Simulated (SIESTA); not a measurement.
# MnPd in SIESTA: the effect of fixed moment

Crystal: MnPd.

```xyz
2
Lattice="3.1101 0.0000 0.0000 0.0000 3.1101 0.0000 0.0000 0.0000 3.1101" Properties=species:S:1:pos:R:3 pbc="T T T"
Pd    1.5551    1.5551    1.5551
Mn    0.0000    0.0000    0.0000
```

The cell comes from a database or a generator and needn't be the stable form of this composition.

Alike in all runs:

- Program: SIESTA 5.4.2
- Task: single point
- Functional: PBE
- Potentials or basis: PseudoDojo 0.4 standard (PBE files)
- Basis: DZP (energy shift 0.003 Ry; two zetas on semicore shells)
- Grid cutoff: 800 Ry
- Energy shift: 0.003 Ry
- k mesh: 9 × 9 × 9
- Occupations: fermi-dirac, width 0.05 eV
- Spin: collinear spin, ferromagnetic start
- Starting moments: [0.0, 4.0] μB

Task: One run gave: energy over the lowest run 288.7 meV/atom; pressure -5.4 GPa. Which fixed moment did it use?
A. 1
B. 3
C. 2
D. 0
E. 5

Result: B.

```tsv
fixed moment	energy over the lowest run (meV/atom)	pressure (GPa)
0	875.1	-14.8
1	789.9	-14.2
2	582.2	-10.9
3	288.7	-5.4
4	0.0	0.8
5	13.4	5.8
```

Caveats: short orbitals over semicore shells can move pressures by several GPa; the basis of atomic orbitals isn't converged, which shifts pressures, moduli and gaps; the total moment is fixed, so each spin has its own Fermi level; the moment is held away from its start (some runs).

Time and hardware: 6 timed runs behind this (PBE single point; inputs of 2 atoms) took 5.1 to 9 min of wall time each (median 5.3 min), on one thread of AMD EPYC 7R43 (Zen 3). The hosts were shared, so the times are rough.
